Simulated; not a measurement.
Crystal: Zr2S4N, a slab with vacuum.

```
S Zr N
1.0
     7.26000    0.00000    0.00000
    -3.63000    6.28734    0.00000
     0.00000    0.00000   21.06414
S Zr N
8 4 2
Direct
  0.33333 0.16667 0.37979
  0.33333 0.66667 0.37979
  0.83333 0.16667 0.37979
  0.83333 0.66667 0.37979
  0.16667 0.33333 0.51821
  0.16667 0.83333 0.51821
  0.66667 0.33333 0.51821
  0.66667 0.83333 0.51821
  0.00000 0.00000 0.44900
  0.00000 0.50000 0.44900
  0.50000 0.00000 0.44900
  0.50000 0.50000 0.44900
  0.91667 0.83333 0.59037
  0.91002 0.68000 0.59742
```

The cell isn't the ideal one: N2 (tilted) over a bridge site of the (0 0 1) slab of ZrS2, cut from the database cell, not relaxed.

Base run:

| Property | Result |
| --- | --- |
| Program | unnamed code |
| Functional | PBEsol |
| Potentials or basis | built-in PAW |
| Cutoff | 420 eV |
| Density cutoff | 1680 eV |
| k mesh | 4 × 4 × 1 |
| Occupations | fermi-dirac, width 0.05 eV |
| Spin | no spin polarisation |

Its results: band gap on the k mesh 0.88 eV, direct; largest force 3.477 eV/Å.

After a change of settings the same cell gave: band gap on the k mesh 1.00 eV, direct; largest force 3.544 eV/Å. Which change was it?
A. functional from PBEsol to r2SCAN; cutoff from 420 eV to 500 eV; density cutoff from 1680 eV to 2000 eV
B. functional from PBEsol to LDA
C. functional from PBEsol to RPBE

C.

Caveats: the PAW data sets come from PBE, with cores solved anew for the run's functional, which leaves a small shift of forces and pressure; the potentials were made for another functional, which shifts forces and pressure (some runs).

Not every run made on this cell is shown here.

Cost: 7 timed runs behind this (inputs of 14 atoms) needed 67 s to 2.5 min of wall time each (median 73 s), on 4 threads of Arm Neoverse V2. Of these: RPBE band structure, 69 s; PBEsol band structure, 69 s; PBE band structure, 73 s; r2SCAN band structure, 2 min; LDA band structure, 2.4 min. Each time covers all that its run computed. The hosts were shared, so the times are rough. The program was a development build.
